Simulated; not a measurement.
Y$_{2}$Si$_{2}$O$_{7}$, a database entry at a rescaled volume

```
Y Si O
1.0
     3.44144    4.49006    0.00000
     3.44144   -4.49006    0.00000
     0.96068    0.00000   -4.62919
Y Si O
2 2 7
Direct
  0.30629 0.69371 0.00000
  0.69371 0.30629 0.00000
  0.21793 0.21793 0.58666
  0.78207 0.78207 0.41334
  0.00000 0.00000 0.50000
  0.37960 0.37960 0.28450
  0.62040 0.62040 0.71550
  0.38517 0.08623 0.77770
  0.91377 0.61483 0.22230
  0.61483 0.91377 0.22230
  0.08623 0.38517 0.77770
```

Single point with a composed functional ({exchange: {pbe: {weight: 1.0, kappa: 0.763, mu: 0.1407}}, correlation: lda}), no spin polarisation. Cutoff 420 eV, PAW datasets, 5×5×6 Γ-centred k mesh, fermi-dirac filling (width 0.1 eV).

**Question.** Is the cell too large or too small?

**Answer.** The pressure is 6.2 GPa (compression positive), so with the atoms held at these fractions the cell would first expand.

**Question.** Metal or insulator? Give the gap.

**Answer.** The gap is 5.15 eV, direct at the points sampled.

**Question.** Which orbitals make up the band edges?

**Answer.** Within 0.7 eV of the edges, the states project mainly on O p (95 %) below the gap and on Y d (74 %) above it.

**Question.** Which element gives electrons and which takes them?

**Answer.** Bader charges in e: Y +2.26, Si +3.26, O -1.69 to -1.55. In the mean Si gives up most and O takes most.

Origin: a database entry at a rescaled volume. Caveats: forces of this functional can be a tenth off on these datasets.

The run behind this (11 atoms in its input) took 2.2 min of wall time on one thread (processor not recorded). The program was a development build.
